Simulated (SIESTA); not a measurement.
The system is InTe.

```
Te In
1.0
    -4.30882    4.30882    3.60054
     4.30882   -4.30882    3.60054
     4.30882    4.30882   -3.60054
Te In
4 4
Direct
  0.32082 0.82082 0.14165
  0.82082 0.67918 0.50000
  0.17918 0.32082 0.50000
  0.67918 0.17918 0.85835
  0.75000 0.25000 0.50000
  0.25000 0.75000 0.50000
  0.25000 0.25000 0.00000
  0.75000 0.75000 0.00000
```

The cell is a database's computed one.

Base run:

| Item | Value |
| --- | --- |
| Program | SIESTA 5.4.2 |
| Functional | LDA |
| Potentials or basis | PseudoDojo 0.4 standard (LDA files) |
| Basis | DZP (energy shift 0.003 Ry; two zetas on semicore shells) |
| Grid cutoff | 500 Ry |
| Energy shift | 0.003 Ry |
| k mesh | 5 × 5 × 5 |
| Occupations | fermi-dirac, width 0.05 eV |
| Spin | no spin polarisation |

Its results: pressure -2.4 GPa; largest force 0.129 eV/Å.

**Question.** The run is repeated on the same cell with these changes: functional from LDA to PBEsol; potentials or basis from PseudoDojo 0.4 standard (LDA files) to PseudoDojo 0.4 standard (PBEsol files). What comes out?

**Answer.** Pressure -1.2 GPa; largest force 0.291 eV/Å.

Caveats: the basis of atomic orbitals isn't converged, which shifts pressures, moduli and gaps.

Wall time of the runs with 8 atoms in the input: PBEsol band structure, 2.4 min; LDA band structure, 2.4 min. They ran on one thread of Arm Neoverse V2. Launch command: `siesta < InTe.fdf > InTe.out 2>&1`. Each time covers all that its run computed. The hosts were shared with other jobs, which can slow a run.
